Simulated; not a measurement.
Crystal: PbS.

```
CELL_PARAMETERS angstrom
2.11266 1.21975 3.45192
-2.11266 1.21975 3.45192
0.00000 -2.43949 3.45192
ATOMIC_POSITIONS crystal
Pb 0.98057 0.98057 0.98057
S 0.47504 0.47504 0.47504
```

The cell is a database's computed one.

* Program: an electronic-structure code
* Task: relaxation of cell and atoms
* Functional: RPBE
* Dispersion: D3(BJ)
* Potentials or basis: built-in PAW
* Cutoff: 420 eV (not typed: the program's choice for these potentials)
* k mesh: 8 × 8 × 8
* Occupations: fermi-dirac, width 0.05 eV
* Spin: no spin polarisation

At the start: volume 26.69 Å³/atom.

Question: How do energy, volume and symmetry change on relaxing?

Answer: It ends after 6 steps and the volume is 21.74 Å³/atom (-18.5 %); space group Fm-3m (No. 225, to 0.05 Å).

The path:
| step | energy change (eV) | largest force (eV/Å) | volume (Å³) |
| --- | --- | --- | --- |
| 1 | 0.0000 | 0.0396 | 53.37 |
| 2 | -0.3845 | 0.1043 | 45.94 |
| 3 | -0.4135 | 0.0002 | 42.38 |
| 4 | -0.4211 | 0.0024 | 43.55 |
| 5 | -0.4212 | 0.0001 | 43.47 |
| 6 | -0.4202 | 0.0001 | 43.47 |

Final structure:
```yaml
crystal:
  lattice:
    - [1.97339, 1.13934, 3.22263]
    - [-1.97339, 1.13934, 3.22263]
    - [0.00000, -2.27868, 3.22263]
  atoms:
    - { symbol: Pb, position: [0.97780, 0.97780, 0.97780] }
    - { symbol: S, position: [0.47780, 0.47780, 0.47780] }
```

Caveat: the volume moved by over 15 %; the plane-wave basis is chosen anew once the cell has moved, so the energies of steps on either side of that aren't comparable; the PAW data sets come from PBE, with cores solved anew for the run's functional, which leaves a small shift of forces and pressure.

Timing: the RPBE+D3(BJ) cell relaxation behind this (2 atoms in its input) took 36 s on 2 threads of AMD EPYC (Zen 3), with a peak memory of 0.42 GiB. The command was `dft run input.yaml --threads 2 --pin off --max-ram 5632MiB --backend cpu --events-out ev --progress --plain --runs-dir out`. The host was shared, so the time is rough. The program was a development build.
